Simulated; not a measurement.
The system is LaSe.

```
La Se
1.0
     0.00000    3.03000    3.03000
     3.03000    0.00000    3.03000
     3.03000    3.03000    0.00000
La Se
1 1
Direct
  0.00000 0.00000 0.00000
  0.50000 0.50000 0.50000
```

| Property | Result |
| --- | --- |
| Program | unnamed code |
| Task | single point |
| Functional | PBE |
| Potentials or basis | built-in PAW |
| Cutoff | 420 eV (not typed: the program's choice for these potentials) |
| k mesh | 8 × 8 × 8 |
| Occupations | fermi-dirac, width 0.05 eV |
| Spin | no spin polarisation |

On this cell: pressure 1.7 GPa; largest force zero by symmetry; band gap on the k mesh none (metal or under the smearing width).

The same run follows on a disturbed copy (atoms moved at random, drawn with an rms of 0.05 Å):

```
La Se
1.0
     0.00000    3.03000    3.03000
     3.03000    0.00000    3.03000
     3.03000    3.03000    0.00000
La Se
1 1
Direct
  0.00798 0.00200 0.98853
  0.49705 0.49449 0.50852
```

Problem. What changes?

Solution. The energy (extrapolated to zero smearing) moves by +8.3 meV/atom; pressure 1.8 GPa; largest force 0.455 eV/Å; band gap on the k mesh none (metal or under the smearing width).

Forces in eV/Å, atoms in the order of the input:
```
La   0.235  0.171 -0.349
Se  -0.235 -0.171  0.349
```

Stress tensor (GPa, compression positive):
```
 1.81 -0.03  0.05
-0.03  1.76  0.04
 0.05  0.04  1.94
```

Of two timed runs behind this (PBE single point; inputs of 2 atoms), the shorter took 2.5 s of wall time and the longer 18 s, on one thread of Intel Xeon at 2.3 GHz. Launch command: `dft run input.yaml --threads 1 --pin off --max-ram 3584MiB --backend cpu --events-out ev --progress --plain --runs-dir out`. The hosts were shared, and the program was a development build.
